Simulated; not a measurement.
Runs of the program on LiPb. Symmetry: Pm-3m, No. 221, cubic system. The conventional cell has a = 3.522 Å, b = 3.522 Å, c = 3.522 Å, α = 90.00°, β = 90.00°, γ = 90.00°. Pb (site symmetry m-3m) has 8 Li at 3.05 Å as nearest neighbours. Li (site symmetry m-3m) has 8 Pb at 3.05 Å as nearest neighbours.

| level | cutoff (eV) | gap on the mesh (eV) | pressure (GPa) | relaxed volume (Å³/atom) |
| --- | --- | --- | --- | --- |
| PBEsol | 420 | none | 0.0 | 21.70 |
| BLYP | 420 | none | 0.0 | 24.24 |
| r2SCAN | 500 | none | 0.0 | (b) |
| RPBE | 420 | none | 0.0 | 23.80 |
| PBE | 420 | none | 0.0 | (a) |
| revPBE | 420 | none | 0.0 | 23.62 |
| LDA | 420 | none | 0.0 | 20.74 |

Alike in all rows: task relaxation of cell and atoms; potentials or basis built-in PAW; no spin polarisation; cell relaxed; k mesh 8 × 8 × 8; smearing fermi-dirac 0.05 eV.

Estimate the missing entries.

(a) 22.87; (b) 22.22.

Caveats: the plane-wave basis is chosen anew once the cell has moved, so the energies of steps on either side of that aren't comparable; the PAW data sets come from PBE, with cores solved anew for the run's functional, which leaves a small shift of forces and pressure (some runs).

A k mesh can miss the band edges, and the runs leave out spin-orbit coupling on Pb.

A gap of «none» marks a metal or a gap under the smearing width.

Wall-clock times with 2 atoms in the input: PBE cell relaxation, 3.7 s; BLYP cell relaxation, 4.3 s; revPBE cell relaxation, 4.6 s; PBEsol cell relaxation, 4.7 s; LDA cell relaxation, 4.8 s; RPBE cell relaxation, 4.9 s; r2SCAN cell relaxation, 11 s. They ran on 2 threads of Intel Xeon Platinum 8259CL (Skylake/Cascade Lake). This isn't a like-for-like benchmark. The hosts were shared with other jobs. The program was a development build.
